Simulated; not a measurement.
# TiPbO3 (P4mm): equation of state

Aim: energy against volume of TiPbO3 in PBE, for its equilibrium volume and stiffness.

Program: an electronic-structure code. These are calculated values, not measurements. Logs are shortened: lines on timing, memory, paths and dates and some standing lists are left out, and cuts for length are marked.

**1. Starting point**

It takes space group P4mm (No. 99, tetragonal). The conventional cell has a = 3.880 Å, b = 3.880 Å, c = 4.286 Å, α = 90.00°, β = 90.00°, γ = 90.00°. Pb (site symmetry 4mm) has 8 O at 2.51 to 2.80 Å as nearest neighbours. Ti (site symmetry 4mm) is surrounded by 5 O at 1.77 to 1.98 Å. Around O (site symmetry 4mm) lie 1 Ti at 1.77 Å. O (site symmetry 2mm) has 2 Ti at 1.98 Å as nearest neighbours.

The cell is a database's computed one.

**2. Single point, PBE, 12.13 Å³/atom (volume scaled by 0.94)**

File input.yaml:

```yaml
crystal:
  lattice:
    - [3.8003551493, 0.0, 0.0]
    - [0.0, 3.8003551493, 0.0]
    - [0.0, 0.0, 4.1983959761]
  atoms:
    - { symbol: Pb, position: [0.0, 0.0, 0.12358795] }
    - { symbol: Ti, position: [0.5, 0.5, 0.58251444] }
    - { symbol: O, position: [0.5, 0.5, 0.99578232] }
    - { symbol: O, position: [0.5, 0.0, 0.49415765] }
    - { symbol: O, position: [0.0, 0.5, 0.49415765] }
hamiltonian:
  xc: pbe
  pseudopotentials: { kind: paw }
kpoints:
  mp_grid: { grid: [7, 7, 6] }
scf:
  occupations: { method: fermi_dirac, width: 0.05 }
output:
  forces: true
  stress: true
  eigenvalues: true
```

Potentials or basis: built-in PAW.

On the command line:

```sh
> dft run input.yaml --threads 2 --pin off --max-ram 5632MiB --backend cpu --events-out ev --progress --plain --runs-dir out
```

Standard output:

```text
Warning: RAYON_NUM_THREADS=2 ignored (pool sized by the plan → 2); use --threads N
Engine: dft, aarch64-unknown-linux-gnu
Pseudopotentials: kind: paw
Pseudopotential: Pb, paw, valence charge 14, recommended cutoff 420 eV (normal), Pb.paw
Pseudopotential: Ti, paw, valence charge 12, recommended cutoff 420 eV (normal), Ti.paw
Pseudopotential: O, paw, valence charge 6, recommended cutoff 420 eV (normal), O.paw
Functional definition: PBE
  parameter kappa = 0.804
  parameter beta = 0.06672455060314922
  exchange = pbe_x(kappa = kappa, mu = beta*pi^2/3)
  correlation = pbe_c(beta = beta)
Crystal: 5 atoms, lattice volume = 60.636 Å³
Basis set: ecut = 420 eV, 1191 PW (Γ), exchange–correlation on 54×54×60 points (8 copies of the dense FFT grid, shifted against one another)
Bands: 27, of which v1, the nominal top of the filled ones, is band 22 counted from 1 (21 counted from 0)
Symmetry: 8 space group operations
Space group: P4mm (ITA 99), of the structure as read, at distance tolerance 3.9e-5 Å
k-points: 40 of 294 (time reversal used)
Non-local potential: Pb, projectors of the file, l = 0: 2, l = 1: 2, l = 2: 2, l = 3: 2
Non-local potential: Ti, projectors of the file, l = 0: 3, l = 1: 2, l = 2: 3, l = 3: 1
Non-local potential: O, projectors of the file, l = 0: 2, l = 1: 2, l = 2: 1
PAW form: soft (Blöchl's): semilocal exchange-correlation on the pseudo side does not see the compensation charge
PAW one-centre angular grid: Pb, 590 points (default); XC on 64 Gauss nodes
PAW one-centre angular grid: Ti, 590 points (default); XC on 64 Gauss nodes
PAW one-centre angular grid: O, 110 points (default); XC on 64 Gauss nodes
Initial density: superposition of atomic densities (neutral atoms: chi_scale 0, normalization atom), corrected by the library's trained network
Initial wavefunctions: pseudopotential atomic-orbital guess
Functional: x = pbe(κ = 0.804, μ = 0.2195149727645171), c = pbe(β = 0.06672455060314922)
SCF iter   1: F=—  HF=-16112.262788 eV  |F-HF|=—  |Δ(HF+E_count)|=         —  Δρ=2.05e-3  dr2=1.68e-3  ethr=1.77e-3  ⟨swp⟩=6.5  Hψ=5194  notcnv=0
preconditioner: auto → Resta (q_TF=auto, 2.586 Å⁻¹)  ε∞=5.8  [insulator: Δε(μ)=1.877 eV  Ē_g=13.068 eV  σ=0.050 eV  W_gap=1.00  n_scr=18 (ndim 8)  ℏωp=28.6 eV  f_vac=0.000  D(μ)=0.00/eV (n_scr^D=0)  ε∞_Penn≈5.8]
SCF iter   2: F=—  HF=-16112.263006 eV  |F-HF|=—  |Δ(HF+E_count)|=   2.18e-4  Δρ=9.68e-4  dr2=3.79e-4  ethr=3.81e-6  ⟨swp⟩=2.0  Hψ=1782  notcnv=0
SCF iter   3: F=—  HF=-16112.263240 eV  |F-HF|=—  |Δ(HF+E_count)|=   2.34e-4  Δρ=2.65e-4  dr2=4.87e-5  ethr=8.62e-7  ⟨swp⟩=2.0  Hψ=1374  notcnv=0
SCF iter   4: F=—  HF=-16112.263311 eV  |F-HF|=—  |Δ(HF+E_count)|=   7.12e-5  Δρ=5.85e-5  dr2=2.35e-6  ethr=1.11e-7  ⟨swp⟩=2.1  Hψ=1499  notcnv=0
SCF iter   5: F=—  HF=-16112.263312 eV  |F-HF|=—  |Δ(HF+E_count)|=   7.29e-7  Δρ=1.84e-5  dr2=1.95e-7  ethr=5.33e-9  ⟨swp⟩=2.2  Hψ=1567  notcnv=0
SCF iter   6: F=-16112.263312 eV  HF=-16112.263312 eV  |F-HF|=9.20e-10  |Δ(HF+E_count)|=   7.58e-8  Δρ=5.59e-6  dr2=2.04e-8  ethr=2.27e-10  ⟨swp⟩=8.3  Hψ=4820  notcnv=0
SCF 1 converged in 6 iterations: F = -16112.263312 eV  dr2 = 2.04e-8
SCF converged after 6 iterations
Free energy (F): -16112.263312 eV
Harris-Foulkes:  -16112.263312 eV  (|F-HF|=9.20e-10)
Internal energy: -16112.263312 eV  (E = F + TS)
E sigma→0 (E₀):  -16112.263312 eV
Fermi energy:    12.014308 eV
--- Per-component energies (eV) ---
  E_band       = -147.862357
  E_kinetic    = 1093.165803
  E_local      = -2647.115667  (includes V_loc(G=0)·N_el)
  E_nonlocal   = 498.131691
  E_hartree    = 1027.792294
  E_xc         = -544.460307
  E_vxc        = -543.082196  (∫ρ·V_xc dr)
  E_paw        = -11922.676825  (= ΣΔE_a)
  E_vpaw       = -604.553714  (= ΣTr[D̂ρ^β])
  E_aug_tail   = 0.007625  (compensation charges beyond the density's cutoff)
  E_ewald      = -3617.107926
  E_smearing   = -0.000000  (= −TS)
  E_closure    = 0.000000  (closes the sum)
  Σ components = -16112.263312   (vs F -16112.263312, Δ=0.00e0)
--- Forces (eV/Å), atoms counted from 1 ---
  atom   1  Pb     0.00000000     0.00000000    -0.54860862
  atom   2  Ti     0.00000000     0.00000000    -0.38811685
  atom   3  O      0.00000000     0.00000000     0.90012758
  atom   4  O      0.00000000     0.00000000     0.01835214
  atom   5  O     -0.00000000     0.00000000     0.01835214
  max |Σ_I F_I| component: 1.06e-4 eV/Å
--- Stress (GPa, compression-positive) ---
       15.915827       0.000000       0.000000
        0.000000      15.915827       0.000000
        0.000000       0.000000      15.134834
  P = ⅓ Tr σ = 15.6555 GPa (156.555 kbar)
--- Band table (eV; the first three rows and the last of 40) ---
  k-point 0: bands = ["-45.4865", "-21.9421", "-21.7672", "-21.7672", "-7.3932", "-6.2819", "-5.9473", "-4.3751", "-4.3751", "-4.3214", "-4.2578", "-4.1441", "4.8780", "6.9381", "6.9381", "7.5213", "8.4579", "8.4579", "8.9195", "9.0024", "9.6098", "9.6098", "12.9564", "14.3583", "14.3583", "15.7577", "16.0211"]
  k-point 1: bands = ["-45.4864", "-21.9497", "-21.7670", "-21.7670", "-7.3160", "-6.2637", "-5.9307", "-4.3807", "-4.3807", "-4.3209", "-4.2553", "-4.1685", "4.4321", "6.9161", "6.9161", "7.8494", "8.4466", "8.4466", "8.8923", "8.9506", "9.6478", "9.6478", "12.9545", "14.5174", "14.5174", "15.7625", "16.3923"]
  k-point 2: bands = ["-45.4862", "-21.9648", "-21.7665", "-21.7665", "-7.1531", "-6.2259", "-5.9025", "-4.3919", "-4.3919", "-4.3200", "-4.2504", "-4.2185", "3.8088", "6.8613", "6.8613", "7.4921", "8.4570", "8.4570", "8.8395", "9.7061", "9.7061", "9.8633", "12.9507", "14.8506", "14.8506", "14.9024", "15.7712"]
  k-point 39: bands = ["-45.4821", "-21.9619", "-21.8507", "-21.8507", "-6.2107", "-6.1698", "-5.9002", "-4.3034", "-4.2897", "-4.0712", "-3.9421", "-3.9292", "3.7988", "5.5127", "5.6509", "6.0596", "6.7416", "7.0675", "7.4378", "10.0634", "10.0949", "10.3760", "14.5483", "14.5834", "14.9964", "17.6209", "17.7336"]
```

Wall time 3 s (2 threads of Arm Neoverse V2, shared host); peak memory 0.39 GiB.

What came out:

```yaml
Free_energy: -16112.2633 eV
Pressure: 15.7 GPa
Largest_force: 0.900 eV/Å
Band_gap_on_the_k_mesh: 1.86 eV, indirect (least direct gap 2.37 eV)
```

Caveat: odd divisions of the mesh miss points on the zone boundary, where band edges often lie, so the gap on the mesh can be too wide; the pressure holds a Pulay correction of +0.6 GPa for the finite cutoff; spin-orbit coupling is left out, which as a rule narrows the gap of such compounds by several tenths of an eV.

**3. Single point, PBE, 12.39 Å³/atom (volume scaled by 0.96)**

Changes to input.yaml since step 2:

```diff
@@ -2,5 +2,5 @@
   lattice:
-    - [3.8003551493, 0.0, 0.0]
-    - [0.0, 3.8003551493, 0.0]
-    - [0.0, 0.0, 4.1983959761]
+    - [3.8271190955, 0.0, 0.0]
+    - [0.0, 3.8271190955, 0.0]
+    - [0.0, 0.0, 4.2279631191]
   atoms:
@@ -22 +22,5 @@
   eigenvalues: true
+  write_density: true
+  write_potential: true
+  elf: true
+  volumetric_format: npy
```

Potentials or basis: built-in PAW.

On the command line:

```sh
> dft run input.yaml --threads 2 --pin off --max-ram 5632MiB --backend cpu --events-out ev --progress --plain --runs-dir out
```

It took 4.3 s on 2 threads of Arm Neoverse V2, shared host; peak memory 0.4 GiB.

The run converged. Its results:

| Quantity | Value |
| --- | --- |
| Free energy | -16112.3710 eV |
| Pressure | 11.2 GPa |
| Largest force | 0.527 eV/Å |
| Band gap on the k mesh | 1.88 eV, indirect (least direct gap 2.39 eV) |

Caveat: odd divisions of the mesh miss points on the zone boundary, where band edges often lie, so the gap on the mesh can be too wide; the pressure holds a Pulay correction of +0.6 GPa for the finite cutoff; spin-orbit coupling is left out, which as a rule narrows the gap of such compounds by several tenths of an eV.

**4. Single point, PBE, 12.64 Å³/atom (volume scaled by 0.98)**

Changes to input.yaml since step 3:

```diff
@@ -2,5 +2,5 @@
   lattice:
-    - [3.8271190955, 0.0, 0.0]
-    - [0.0, 3.8271190955, 0.0]
-    - [0.0, 0.0, 4.2279631191]
+    - [3.8535138544, 0.0, 0.0]
+    - [0.0, 3.8535138544, 0.0]
+    - [0.0, 0.0, 4.2571224068]
   atoms:
@@ -22,5 +22 @@
   eigenvalues: true
-  write_density: true
-  write_potential: true
-  elf: true
-  volumetric_format: npy
```

On the command line:

```sh
> dft run input.yaml --threads 2 --pin off --max-ram 5632MiB --backend cpu --events-out ev --progress --plain --runs-dir out
```

Run time: 3.1 s. Hardware: 2 threads of Arm Neoverse V2, shared host; peak memory 0.39 GiB.

Results (log left out):

* Free energy: -16112.4443 eV
* Pressure: 7.1 GPa
* Largest force: 0.236 eV/Å
* Band gap on the k mesh: 1.90 eV, indirect (least direct gap 2.40 eV)

Caveat: odd divisions of the mesh miss points on the zone boundary, where band edges often lie, so the gap on the mesh can be too wide; the pressure holds a Pulay correction of +0.6 GPa for the finite cutoff; spin-orbit coupling is left out, which as a rule narrows the gap of such compounds by several tenths of an eV.

**5. Single point, PBE, 12.90 Å³/atom**

Changes to input.yaml since step 4:

```diff
@@ -2,5 +2,5 @@
   lattice:
-    - [3.8535138544, 0.0, 0.0]
-    - [0.0, 3.8535138544, 0.0]
-    - [0.0, 0.0, 4.2571224068]
+    - [3.8795519, 0.0, 0.0]
+    - [0.0, 3.8795519, 0.0]
+    - [0.0, 0.0, 4.28588762]
   atoms:
```

On the command line:

```sh
> dft run input.yaml --threads 2 --pin off --max-ram 5632MiB --backend cpu --events-out ev --progress --plain --runs-dir out
```

It took 3.1 s on 2 threads of Arm Neoverse V2, shared host; peak memory 0.39 GiB.

Results (log left out):

```yaml
Free_energy: -16112.4867 eV
Pressure: 3.5 GPa
Largest_force: 0.159 eV/Å
Band_gap_on_the_k_mesh: 1.92 eV, indirect (least direct gap 2.41 eV)
```

Caveat: odd divisions of the mesh miss points on the zone boundary, where band edges often lie, so the gap on the mesh can be too wide; the pressure holds a Pulay correction of +0.6 GPa for the finite cutoff; spin-orbit coupling is left out, which as a rule narrows the gap of such compounds by several tenths of an eV.

**6. Single point, PBE, 13.16 Å³/atom (volume scaled by 1.02)**

Changes to input.yaml since step 5:

```diff
@@ -2,5 +2,5 @@
   lattice:
-    - [3.8795519, 0.0, 0.0]
-    - [0.0, 3.8795519, 0.0]
-    - [0.0, 0.0, 4.28588762]
+    - [3.9052450455, 0.0, 0.0]
+    - [0.0, 3.9052450455, 0.0]
+    - [0.0, 0.0, 4.3142718089]
   atoms:
@@ -22 +22,5 @@
   eigenvalues: true
+  write_density: true
+  write_potential: true
+  elf: true
+  volumetric_format: npy
```

Potentials or basis: built-in PAW.

On the command line:

```sh
> dft run input.yaml --threads 2 --pin off --max-ram 5632MiB --backend cpu --events-out ev --progress --plain --runs-dir out
```

Run time: 4.2 s. Hardware: 2 threads of Arm Neoverse V2, shared host; peak memory 0.35 GiB.

The run converged. Its results:

```
Free energy            : -16112.5014 eV
Pressure               : 0.2 GPa
Largest force          : 0.447 eV/Å
Band gap on the k mesh : 1.93 eV, indirect (least direct gap 2.42 eV)
```

Caveat: odd divisions of the mesh miss points on the zone boundary, where band edges often lie, so the gap on the mesh can be too wide; the pressure holds a Pulay correction of +0.5 GPa for the finite cutoff; spin-orbit coupling is left out, which as a rule narrows the gap of such compounds by several tenths of an eV.

**7. Single point, PBE, 13.42 Å³/atom (volume scaled by 1.04)**

Changes to input.yaml since step 6:

```diff
@@ -2,5 +2,5 @@
   lattice:
-    - [3.9052450455, 0.0, 0.0]
-    - [0.0, 3.9052450455, 0.0]
-    - [0.0, 0.0, 4.3142718089]
+    - [3.9306044901, 0.0, 0.0]
+    - [0.0, 3.9306044901, 0.0]
+    - [0.0, 0.0, 4.3422873459]
   atoms:
@@ -22,5 +22 @@
   eigenvalues: true
-  write_density: true
-  write_potential: true
-  elf: true
-  volumetric_format: npy
```

On the command line:

```sh
> dft run input.yaml --threads 2 --pin off --max-ram 5632MiB --backend cpu --events-out ev --progress --plain --runs-dir out
```

Wall time 3.5 s (2 threads of Arm Neoverse V2, shared host); peak memory 0.35 GiB.

Results (log left out):

- Free energy: -16112.4912 eV
- Pressure: -2.7 GPa
- Largest force: 0.729 eV/Å
- Band gap on the k mesh: 1.94 eV, indirect (least direct gap 2.42 eV)

Caveat: odd divisions of the mesh miss points on the zone boundary, where band edges often lie, so the gap on the mesh can be too wide; the pressure holds a Pulay correction of +0.5 GPa for the finite cutoff; spin-orbit coupling is left out, which as a rule narrows the gap of such compounds by several tenths of an eV.

**8. Single point, PBE, 13.68 Å³/atom (volume scaled by 1.06)**

Changes to input.yaml since step 7:

```diff
@@ -2,5 +2,5 @@
   lattice:
-    - [3.9306044901, 0.0, 0.0]
-    - [0.0, 3.9306044901, 0.0]
-    - [0.0, 0.0, 4.3422873459]
+    - [3.9556408625, 0.0, 0.0]
+    - [0.0, 3.9556408625, 0.0]
+    - [0.0, 0.0, 4.3699459728]
   atoms:
@@ -22 +22,5 @@
   eigenvalues: true
+  write_density: true
+  write_potential: true
+  elf: true
+  volumetric_format: npy
```

On the command line:

```sh
> dft run input.yaml --threads 2 --pin off --max-ram 5632MiB --backend cpu --events-out ev --progress --plain --runs-dir out
```

It took 4.7 s on 2 threads of Arm Neoverse V2, shared host; peak memory 0.36 GiB.

Results (log left out):

```yaml
Free_energy: -16112.4584 eV
Pressure: -5.4 GPa
Largest_force: 0.992 eV/Å
Band_gap_on_the_k_mesh: 1.95 eV, indirect (least direct gap 2.42 eV)
```

Caveat: odd divisions of the mesh miss points on the zone boundary, where band edges often lie, so the gap on the mesh can be too wide; the pressure holds a Pulay correction of +0.5 GPa for the finite cutoff; spin-orbit coupling is left out, which as a rule narrows the gap of such compounds by several tenths of an eV.

**9. Equation of state, PBE**

Potentials or basis: built-in PAW.

This step only gathers the single runs of the series.

Results:

* Equilibrium volume: 13.18 Å³/atom
* Bulk modulus at fixed shape and positions: 157 GPa
* Pressure derivative of the bulk modulus: 4.4

Energy against volume, from the lowest point:
```tsv
volume (Å³/atom)	energy (meV/atom)
12.127	47.61
12.385	26.07
12.643	11.42
12.901	2.93
13.159	0.00
13.417	2.04
13.675	8.58
```

Caveat: the cell was scaled at fixed shape and fractional positions, which overstates the stiffness of a crystal with free parameters, most of all of layers and chains. The run has no spin-orbit coupling, so splittings on Pb are missing.
